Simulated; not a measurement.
# How the vibrations of TaN change with volume

These are results of an electronic-structure code, DFT PBE, scalar-relativistic, plane waves, PAW, not measurements. Cutoff 420 eV, 16×16×16 k-points (Γ-centred), Fermi-Dirac smearing of 0.15 eV. No spin polarisation. Phonons by linear response, acoustic sum rule imposed.

Relaxed structure:
```cif
data_structure
_symmetry_space_group_name_H-M 'P 1'
_symmetry_Int_Tables_number 1
_cell_length_a 3.1243
_cell_length_b 3.1243
_cell_length_c 3.1243
_cell_angle_alpha 60.000
_cell_angle_beta 60.000
_cell_angle_gamma 60.000
_cell_volume 21.56
loop_
_atom_site_label
_atom_site_type_symbol
_atom_site_fract_x
_atom_site_fract_y
_atom_site_fract_z
_atom_site_occupancy
Ta1 Ta 0.50000 0.50000 0.50000 1
N1 N 0.00000 0.00000 0.00000 1
```

In a metal, frequencies depend on the k mesh and the smearing, soft modes most. Spin–orbit coupling is left out, which can shift energies with elements as heavy as these.

Cells at 0.98 and 1.02 times the equilibrium volume were relaxed in shape and atoms as far as symmetry leaves them free; γ = −d ln ν / d ln V, modes matched by rank.

(1) Give the optical frequencies at Γ (cm⁻¹) at the three volumes and the mode Grüneisen parameters.

(2) What pressures hold the two strained cells, and what bulk modulus follows?

## Answers

(1)
```json
{"0.98 V": "408", "V": "382", "1.02 V": "356", "γ": "3.39", "degeneracy": "3"}
```

(2) 6.94 GPa at 0.98 V and -6.21 GPa at 1.02 V, so B = −dP/d ln V ≈ 329 GPa.

This rock-salt form isn't the usual stable structure of the compound.

Wall-clock times, where recorded: PBE single point (2 runs, 2 atoms), 4.5 to 5.1 s each on one thread of AMD EPYC 7R43 (Zen 3); PBE phonon run (3 runs), 30 to 38 s each on one thread of AMD EPYC 7R43 (Zen 3); PBE cell relaxation (2 atoms), 41 s on one thread of Intel Xeon at 2.5 GHz (Skylake/Cascade Lake). Each time covers all that its run computed. The hosts were shared with other jobs. The program was a development build.
